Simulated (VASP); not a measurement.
In2Au:

```xyz
3
Lattice="0.0000 3.2510 3.2510 3.2510 0.0000 3.2510 3.2510 3.2510 0.0000" Properties=species:S:1:pos:R:3 pbc="T T T"
Au    0.0000    0.0000    0.0000
In    4.8765    4.8765    4.8765
In    1.6255    1.6255    1.6255
```

```yaml
Program: VASP 6.6.1
Task: relaxation of cell and atoms
Functional: PBE
Dispersion: D4
Potentials_or_basis: VASP PAW PBE potentials, release 64 (Au, In_d)
Cutoff: 600 eV
k_mesh: 7 × 7 × 7
Occupations: fermi-dirac, width 0.05 eV
Spin: no spin polarisation
```

At the start: pressure 3.0 GPa; volume 22.91 Å³/atom.

Q: Where does the relaxation end?

A: Over 5 steps the energy falls by 9.6 meV/atom and the volume is 23.98 Å³/atom (+4.7 %); space group Fm-3m (No. 225, to 0.05 Å).

Step by step:
```
step  energy change (eV)  largest force (eV/Å)  pressure (GPa)  volume (Å³)
   1              0.0000                0.0000            2.95        68.72
   2             -0.0260                0.0000           -0.82        73.01
   3             -0.0288                0.0000            0.04        71.95
   4             -0.0288                0.0000           -0.05        72.02
   5             -0.0288                0.0000            0.01        71.95
```

Final structure:
```
CELL_PARAMETERS angstrom
0.00000 3.30120 3.30120
3.30120 0.00000 3.30120
3.30120 3.30120 0.00000
ATOMIC_POSITIONS crystal
Au 0.00000 0.00000 0.00000
In 0.75000 0.75000 0.75000
In 0.25000 0.25000 0.25000
```

Caveat: pairwise dispersion overbinds metals, which lowers pressure and volume.

Timing: the PBE+D4 cell relaxation behind this (3 atoms in its input) took 2.2 min (wall time) on one MPI rank of Intel Xeon Platinum 8488C (Sapphire Rapids). Launch command: `mpirun -np 1 vasp_std > vasp.out`. The host was shared with other jobs.
